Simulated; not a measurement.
# Ga41Mo8: further runs on the relaxed cell

One table from this session's results is given with a row withheld; the runs are named, their logs left out.

Method: DFT PBE, scalar-relativistic, plane waves, PAW.

## The starting structure

The structure is trigonal, space group R-3 (No. 148). The conventional cell has a = 14.142 Å, b = 14.142 Å, c = 15.120 Å, α = 90.00°, β = 90.00°, γ = 120.00°. Ga (site symmetry -3) has 6 Ga at 2.77 Å and 2 Mo at 3.00 Å as nearest neighbours. Ga (site symmetry -3) has 12 Ga at 2.89 to 3.04 Å as nearest neighbours. Ga (site symmetry -1) has 2 Mo at 2.55 Å and 8 Ga at 2.81 to 2.88 Å as nearest neighbours. Around Ga (site symmetry 1) lie 2 Mo at 2.67 to 2.68 Å and 9 Ga at 2.85 to 3.11 Å. Ga (site symmetry 1) is surrounded by 2 Mo at 2.68 to 2.69 Å and 10 Ga at 2.81 to 3.11 Å. Ga (site symmetry 1) has 2 Mo at 2.59 Å and 8 Ga at 2.75 to 3.11 Å as nearest neighbours. Ga (site symmetry 1) is surrounded by 2 Mo at 2.63 to 2.65 Å and 5 Ga at 2.75 to 2.88 Å. Around Ga (site symmetry 1) lie 2 Mo at 2.63 to 2.66 Å and 5 Ga at 2.69 to 2.90 Å. Only part of the 11 independent sites is listed.

As a file:

```xyz
49
Lattice="7.0710 4.0825 5.0401 -7.0710 4.0825 5.0401 0.0000 -8.1649 5.0401" Properties=species:S:1:pos:R:3 pbc="T T T"
Ga    0.0000    0.0000    0.0000
Ga    0.0000    0.0000    7.5602
Ga    0.0000    4.0825    5.0401
Ga   -3.5355   -2.0412    5.0401
Ga    3.5355   -2.0412    5.0401
Ga   -0.1648   -2.8820    7.5007
Ga    2.5783    1.2983    7.5007
Ga   -2.4135    1.5837    7.5007
Ga    0.1648    2.8820    7.6197
Ga   -2.5783   -1.2983    7.6197
Ga    2.4135   -1.5837    7.6197
Ga   -1.7116    0.1365    5.0512
Ga    0.7376   -1.5506    5.0512
Ga    0.9741    1.4141    5.0512
Ga    1.7116   -0.1365   10.0693
Ga   -0.7376    1.5506   10.0693
Ga   -0.9741   -1.4141   10.0693
Ga    2.6570    4.2237    8.5448
Ga   -4.9863    0.1892    8.5448
Ga    2.3293   -4.4128    8.5448
Ga   -2.6570   -4.2237    6.5756
Ga    4.9863   -0.1892    6.5756
Ga   -2.3293    4.4128    6.5756
Ga   -1.3200    2.2590    3.2473
Ga   -1.2964   -2.2727    3.2473
Ga    2.6164    0.0136    3.2473
Ga    1.3200   -2.2590   11.8731
Ga    1.2964    2.2727   11.8731
Ga   -2.6164   -0.0136   11.8731
Ga    0.9353   -6.1276    6.6603
Ga    4.8390    3.8738    6.6603
Ga   -5.7743    2.2538    6.6603
Ga   -0.9353    6.1276    8.4601
Ga   -4.8390   -3.8738    8.4601
Ga    5.7743   -2.2538    8.4601
Ga    3.5495   -2.4907   10.1656
Ga    0.3823    4.3193   10.1656
Ga   -3.9318   -1.8286   10.1656
Ga   -3.5495    2.4907    4.9548
Ga   -0.3823   -4.3193    4.9548
Ga    3.9318    1.8286    4.9548
Mo    0.0000    0.0000    2.9987
Mo    0.0000    0.0000   12.1217
Mo    1.9365   -3.7313    6.0821
Mo    2.2632    3.5428    6.0821
Mo   -4.1997    0.1886    6.0821
Mo   -1.9365    3.7313    9.0383
Mo   -2.2632   -3.5428    9.0383
Mo    4.1997   -0.1886    9.0383
```

It goes back to an entry of the Materials Project.

It is the result of an earlier relaxation at this level (volume 17.82 Å³/atom; gap on the mesh: none (metal)).

Set-up of the first run:

File input.yaml:

```yaml
crystal:
  lattice:
    - [7.0710301384, 4.0824611539, 5.0401375238]
    - [-7.0710301384, 4.0824611539, 5.0401375238]
    - [0.0, -8.1649223078, 5.0401375238]
  atoms:
    - { symbol: Ga, position: [0.0, 0.0, 0.0] }
    - { symbol: Ga, position: [0.5, 0.5, 0.5] }
    - { symbol: Ga, position: [0.5, 0.5, 0.0] }
    - { symbol: Ga, position: [0.0, 0.5, 0.5] }
    - { symbol: Ga, position: [0.5, 0.0, 0.5] }
    - { symbol: Ga, position: [0.3667531022, 0.3900600051, 0.7313822731] }
    - { symbol: Ga, position: [0.7313822731, 0.3667531022, 0.3900600051] }
    - { symbol: Ga, position: [0.3900600051, 0.7313822731, 0.3667531022] }
    - { symbol: Ga, position: [0.6332468978, 0.6099399949, 0.2686177269] }
    - { symbol: Ga, position: [0.2686177269, 0.6332468978, 0.6099399949] }
    - { symbol: Ga, position: [0.6099399949, 0.2686177269, 0.6332468978] }
    - { symbol: Ga, position: [0.2186030129, 0.4606679613, 0.3229152315] }
    - { symbol: Ga, position: [0.3229152315, 0.2186030129, 0.4606679613] }
    - { symbol: Ga, position: [0.4606679613, 0.3229152315, 0.2186030129] }
    - { symbol: Ga, position: [0.7813969871, 0.5393320387, 0.6770847685] }
    - { symbol: Ga, position: [0.6770847685, 0.7813969871, 0.5393320387] }
    - { symbol: Ga, position: [0.5393320387, 0.6770847685, 0.7813969871] }
    - { symbol: Ga, position: [0.9254288533, 0.5496737827, 0.2202550935] }
    - { symbol: Ga, position: [0.2202550935, 0.9254288533, 0.5496737827] }
    - { symbol: Ga, position: [0.5496737827, 0.2202550935, 0.9254288533] }
    - { symbol: Ga, position: [0.0745711467, 0.4503262173, 0.7797449065] }
    - { symbol: Ga, position: [0.7797449065, 0.0745711467, 0.4503262173] }
    - { symbol: Ga, position: [0.4503262173, 0.7797449065, 0.0745711467] }
    - { symbol: Ga, position: [0.2136517721, 0.4003274029, 0.0303140058] }
    - { symbol: Ga, position: [0.0303140058, 0.2136517721, 0.4003274029] }
    - { symbol: Ga, position: [0.4003274029, 0.0303140058, 0.2136517721] }
    - { symbol: Ga, position: [0.7863482279, 0.5996725971, 0.9696859942] }
    - { symbol: Ga, position: [0.9696859942, 0.7863482279, 0.5996725971] }
    - { symbol: Ga, position: [0.5996725971, 0.9696859942, 0.7863482279] }
    - { symbol: Ga, position: [0.2564618185, 0.1241832009, 0.9408006747] }
    - { symbol: Ga, position: [0.9408006747, 0.2564618185, 0.1241832009] }
    - { symbol: Ga, position: [0.1241832009, 0.9408006747, 0.2564618185] }
    - { symbol: Ga, position: [0.7435381815, 0.8758167991, 0.0591993253] }
    - { symbol: Ga, position: [0.0591993253, 0.7435381815, 0.8758167991] }
    - { symbol: Ga, position: [0.8758167991, 0.0591993253, 0.7435381815] }
    - { symbol: Ga, position: [0.821616331, 0.3196386353, 0.8756778686] }
    - { symbol: Ga, position: [0.8756778686, 0.821616331, 0.3196386353] }
    - { symbol: Ga, position: [0.3196386353, 0.8756778686, 0.821616331] }
    - { symbol: Ga, position: [0.178383669, 0.6803613647, 0.1243221314] }
    - { symbol: Ga, position: [0.1243221314, 0.178383669, 0.6803613647] }
    - { symbol: Ga, position: [0.6803613647, 0.1243221314, 0.178383669] }
    - { symbol: Mo, position: [0.1983226697, 0.1983226697, 0.1983226697] }
    - { symbol: Mo, position: [0.8016773303, 0.8016773303, 0.8016773303] }
    - { symbol: Mo, position: [0.3868461076, 0.1129784848, 0.706909644] }
    - { symbol: Mo, position: [0.706909644, 0.3868461076, 0.1129784848] }
    - { symbol: Mo, position: [0.1129784848, 0.706909644, 0.3868461076] }
    - { symbol: Mo, position: [0.6131538924, 0.8870215152, 0.293090356] }
    - { symbol: Mo, position: [0.293090356, 0.6131538924, 0.8870215152] }
    - { symbol: Mo, position: [0.8870215152, 0.293090356, 0.6131538924] }
basis:
  ecutwfc: 420
kpoints:
  mp_grid: { grid: [6, 6, 6] }
hamiltonian:
  xc: pbesol
scf:
  occupations: { method: gaussian, width: 0.1 }
output:
  forces: true
  stress: true
  eigenvalues: true
relax:
  adjacent_minimum: "off"
  f_tol: 0.005
  max_steps: 50
  cell: { stress_tol: 0.05 }
```

On the command line:

```bash
> dft run input.yaml --threads 8 --pin off --max-ram 22528MiB --backend cpu --events-out ev --progress --plain --runs-dir out
```

Steps of the session up to this table: Relaxing with PBEsol; Relaxing with PBE+D3(BJ); Relaxing with LDA.

One table of the session follows, with a row left open; its other results are not shown here.

It belongs to the step «Relaxed cells side by side». 

| functional | a (Å) | b (Å) | c (Å) | volume (Å³/atom) |
| --- | --- | --- | --- | --- |
| PBE | 9.595 | 9.595 | 9.595 | 17.82 |
| PBEsol | ? | ? | ? | ? |
| PBE+D3(BJ) | 9.480 | 9.480 | 9.480 | 17.18 |
| LDA | 9.369 | 9.369 | 9.369 | 16.58 |

Estimate the missing values for PBEsol.

The run gave: a (Å): 9.455; b (Å): 9.455; c (Å): 9.455; volume (Å³/atom): 17.04. In the column «a (Å)» it lies between LDA (9.369) and PBE+D3(BJ) (9.480).

Wall times with 49 atoms in the input, where recorded: PBEsol cell relaxation, 19 min; PBE cell relaxation, 19 min; LDA cell relaxation, 19 min; PBE+D3(BJ) cell relaxation, 21 min. They ran on 8 threads of Intel Xeon Platinum 8375C (Ice Lake). The times give a sense of scale, and aren't a controlled comparison. The hosts were shared, and the program was a development build.
